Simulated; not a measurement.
# TiPd2: equation of state with r2SCAN

Crystal: TiPd2.

```xyz
3
Lattice="-1.6374 1.6374 4.3882 1.6374 -1.6374 4.3882 1.6374 1.6374 -4.3882" Properties=species:S:1:pos:R:3 pbc="T T T"
Pd    0.0000    0.0000    3.0115
Pd    0.0000    0.0000    5.7650
Ti    0.0000    0.0000    0.0000
```

The cell comes from a database or a generator and needn't be the stable form of this composition.

| Property | Result |
| --- | --- |
| Program | unnamed code |
| Task | equation of state |
| Functional | r2SCAN |
| Potentials or basis | built-in PAW |
| Cutoff | 500 eV |
| Density cutoff | 2000 eV |
| k mesh | 11 × 11 × 11 |
| Occupations | fermi-dirac, width 0.05 eV |
| Spin | no spin polarisation |

```yaml
Equilibrium_volume: 15.23 Å³/atom
Bulk_modulus_at_fixed_shape_and_positions: 179 GPa
Pressure_derivative_of_the_bulk_modulus: 4.8
```

Energy against volume, from the lowest point:
```tsv
volume (Å³/atom)	energy (meV/atom)
14.746	8.50
15.059	0.39
15.373	0.00
15.687	6.44
16.001	18.96
16.314	36.83
16.628	59.47
```

All runs of the series together: 72 s on 2 threads of AMD EPYC 7R43 64-Core Processor (Zen 3) (shared host).

Caveat: the cell was scaled at fixed shape and fractional positions, which overstates the stiffness of a crystal with free parameters, most of all of layers and chains; the PAW data sets were made with another functional, which shifts forces and pressure a little.
